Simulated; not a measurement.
# GaAs: response to strain

Aim: deform GaAs (equal xy, yz and zx engineering shear strains of -3 %) and compute stress, forces and field gradients with LAPW, PAW and all-electron datasets made for the crystal.

Computed with an electronic-structure code (DFT LDA, scalar-relativistic, unless a step's input says otherwise).

## Step 1: The starting structure

The structure is cubic, space group F-43m (No. 216). Conventional cell: a = 5.654 Å, b = 5.654 Å, c = 5.654 Å, α = 90.00°, β = 90.00°, γ = 90.00°. Ga (site symmetry -43m) is surrounded by 4 As at 2.45 Å. As (site symmetry -43m) has 4 Ga at 2.45 Å as nearest neighbours.

Structure file:

```xyz
2
Lattice="0.0000 2.8268 2.8268 2.8269 0.0000 2.8268 2.8269 2.8268 0.0000" Properties=species:S:1:pos:R:3 pbc="T T T"
Ga    0.0000    0.0000    0.0000
As    4.2403    4.2403    4.2403
```

Atoms are numbered in the order of the input: Ga1, As2.

## Step 2: After the deformation

Space group F-43m before, R3m after.

## Step 3: LAPW, all electrons

File input.yaml:

```yaml
crystal:
  lattice:
    - [-0.0848055, 2.78444725, 2.78444725]
    - [2.78444725, -0.0848055, 2.78444725]
    - [2.78444725, 2.78444725, -0.0848055]
  atoms:
    - { symbol: Ga, position: [0.0, 0.0, 0.0] }
    - { symbol: As, position: [0.75, 0.75, 0.75] }
kpoints:
  mp_grid: { grid: [11, 11, 11] }
  band_path:
    path:
      - [0.0, 0.0, 0.0]
      - [0.5, 0.5, 0.5]
      - [0.2579113083, 0.5, 0.7420886917]
      - [-0.2579113083, 0.2579113083, 0.5]
      - [0.0, 0.0, 0.5]
      - [0.0, 0.0, 0.0]
      - [-0.3789556542, 0.0, 0.3789556542]
      - [0.0, 0.3789556542, 0.6210443458]
      - [0.0, 0.5, 0.5]
    npoints: 5
scf:
  occupations: { method: fermi_dirac, width: 0.05 }
hamiltonian:
  xc: lda
  pseudopotentials: { kind: all_electron, lapw: { basis_error: 0.0005 } }
output:
  forces: true
  stress: true
  eigenvalues: true
```

Launch:

```sh
$ dft run input.yaml --threads 1 --pin off --max-ram 3072MiB --backend cpu --events-out ev --progress --plain --runs-dir out
```

## Step 4: PAW on the default files

File input.yaml:

```yaml
crystal:
  lattice:
    - [-0.0848055, 2.78444725, 2.78444725]
    - [2.78444725, -0.0848055, 2.78444725]
    - [2.78444725, 2.78444725, -0.0848055]
  atoms:
    - { symbol: Ga, position: [0.0, 0.0, 0.0] }
    - { symbol: As, position: [0.75, 0.75, 0.75] }
kpoints:
  mp_grid: { grid: [11, 11, 11] }
scf:
  occupations: { method: fermi_dirac, width: 0.05 }
hamiltonian:
  xc: lda
  pseudopotentials: { kind: paw }
output:
  forces: true
  stress: true
  eigenvalues: true
  efg: { contact_densities: true }
```

## Step 5: Datasets made for this crystal

Edit input.yaml of step 4 so:

```diff
@@ -14,3 +14,3 @@
   xc: lda
-  pseudopotentials: { kind: paw }
+  pseudopotentials: { kind: all_electron, datasets: crystal }
 output:
```

(Steps that only read results are left out.)

What does the calculation give? Wanted: pressure; largest shear or deviatoric stress.

**Answer**, as computed:

| quantity | value |
| --- | --- |
| pressure | LAPW -1.54, PAW -1.57, crystal datasets -1.54 GPa |
| largest shear or deviatoric stress (LAPW) | 2.36 GPa |

What this shows: The largest part of the stress beyond the pressure is 2.36 GPa in size; the atoms are carried along and not relaxed. No run of the undeformed cell stands beside it, so the pressure holds what the given cell had before the change. PAW: stress within 0.03 GPa of LAPW, forces within 1 meV/Å. Crystal datasets: stress within 0.01 GPa of LAPW, forces within 1 meV/Å.

Time and hardware: 3 timed runs behind this (inputs of 2 atoms) needed 5.1 to 40 s of wall time each, on one thread of Intel Xeon 6975P-C (Granite Rapids). The hosts were shared, so the times are rough. The program was a development build.
